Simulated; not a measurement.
# Field gradients of WO₃ from run to run

Cell of run 1: a Materials Project structure (computed, not necessarily an observed phase).

```cif
data_WO3
_symmetry_space_group_name_H-M 'P2_1/c'
_symmetry_Int_Tables_number 14
_cell_length_a 3.9435
_cell_length_b 7.7811
_cell_length_c 7.5394
_cell_angle_alpha 90.000
_cell_angle_beta 90.101
_cell_angle_gamma 90.000
loop_
_atom_site_label
_atom_site_type_symbol
_atom_site_symmetry_multiplicity
_atom_site_Wyckoff_symbol
_atom_site_fract_x
_atom_site_fract_y
_atom_site_fract_z
W W 4 e 0.9460 0.2842 0.2548
O5 O 4 e 0.9989 0.9866 0.7507
O7 O 4 e 0.0012 0.7496 0.4984
O8 O 4 e 0.5063 0.7301 0.7493
```

One atom of each set is listed.

All runs are DFT with the program (plane waves and PAW, scalar-relativistic unless spin–orbit coupling is named, Γ-centred meshes, Fermi–Dirac smearing where given) in this cell.

Run 1: PBE, atoms as given; 420 eV, 6×3×3 k-points, smearing 0.02 eV.
Run 2: r2SCAN, atoms as given; 500 eV, 6×3×3 k-points, smearing 0.02 eV.
Run 3: PBE with spin–orbit coupling, atoms as given; 420 eV, 6×3×3 k-points, smearing 0.02 eV.

| run | W V_zz (η) | O5 V_zz (η) | O7 V_zz (η) | O8 V_zz (η) |
| --- | --- | --- | --- | --- |
| 1 | 13.94 (0.74) | 3.49 (0.43) | 6.00 (0.04) | 2.81 (0.35) |
| 2 | 14.21 (0.79) | 3.68 (0.42) | 6.32 (0.05) | 2.98 (0.32) |
| 3 | ? | ? | ? | ? |

V_zz in 10²¹ V/m².

Task: Estimate the row of run 3.

Result: W: 13.96 (0.70); O5: 3.56 (0.42); O7: 6.08 (0.04); O8: 2.88 (0.34). It lies nearest to run 1, from whose tensors on these sites it differs by 0.30 at most (largest principal value of the difference, on W). Taken one at a time, the functional (r2SCAN with its higher cutoff) moves the tensors on these sites by up to 0.65 (largest principal value of the change, on W), spin–orbit coupling by 0.30 (W).

In runs 1, 2, 3 the atoms aren't at the calculated equilibrium (largest force 0.38, 0.81, 0.39 eV/Å). The cell isn't the equilibrium one in run 2 (calculated pressure -8 GPa), and the entry's cell may itself be off.

Run times: 3 timed runs behind this (inputs of 16 atoms) took 30 s to 4.5 min of wall time each, on one thread of Arm Neoverse V2. Launch command: `dft run input.yaml --threads 1 --pin off --max-ram 3072MiB --backend cpu --events-out ev --progress --plain --runs-dir out`. The hosts were shared with other jobs. The program was a development build.
